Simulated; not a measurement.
**MgSe: a single-point run**

Aim: a sound single-point run of MgSe. The structure is shown as the input types it.

The COD entry's cell or inner coordinates are ideal or old and differ from later refinements, so a difference from it is no clean test against experiment.

Method: density functional or hybrid calculation with the settings of its input, plane waves.

## 1. The system as given

Symmetry: Fm-3m, No. 225, cubic system. The conventional cell has a = 5.473 Å, b = 5.473 Å, c = 5.473 Å, α = 90.00°, β = 90.00°, γ = 90.00°. Mg (site symmetry m-3m) has 6 Se at 2.74 Å in its first shell of neighbours. Around Se (site symmetry m-3m) lie 6 Mg at 2.74 Å.

As a file:

```
CELL_PARAMETERS angstrom
0.00000 2.73628 2.73628
2.73628 0.00000 2.73628
2.73628 2.73628 0.00000
ATOMIC_POSITIONS crystal
Mg 0.00000 0.00000 0.00000
Se 0.50000 0.50000 0.50000
```

## 2. Input and run

File input.yaml:

```yaml
crystal:
  lattice:
    - [0.0, 2.7362756103, 2.7362756103]
    - [2.7362756103, 0.0, 2.7362756103]
    - [2.7362756103, 2.7362756103, 0.0]
  atoms:
    - { symbol: Mg, position: [0.0, 0.0, 0.0] }
    - { symbol: Se, position: [0.5, 0.5, 0.5] }
kpoints:
  mp_grid: { grid: [6, 6, 6] }
hamiltonian:
  xc: pbe
scf:
  occupations: { method: methfessel_paxton, width: 1.5 }
  n_extra_bands: 4
output:
  forces: true
  stress: true
  eigenvalues: true
```

Run with:

```bash
$ dft run input.yaml --threads 4 --pin off --max-ram 3686MiB --backend cpu --events-out ev --progress --plain --runs-dir out
```

Q: Will this input give a usable result? If not, why, and what should change?

This run ends as converged. That alone doesn't make the input a sound one.

In the input, scf.occupations.width is 1.5. Occupations are smeared over electronvolts, wider than many features of the bands.

Run again and compare: set scf.occupations.width to 0.2.

Run times: of two timed runs behind this (inputs of 2 atoms), the shorter took 0.59 s of wall time and the longer 0.6 s, on 4 threads of Arm Neoverse N1. The hosts were shared, so the times are rough. The program was a development build.
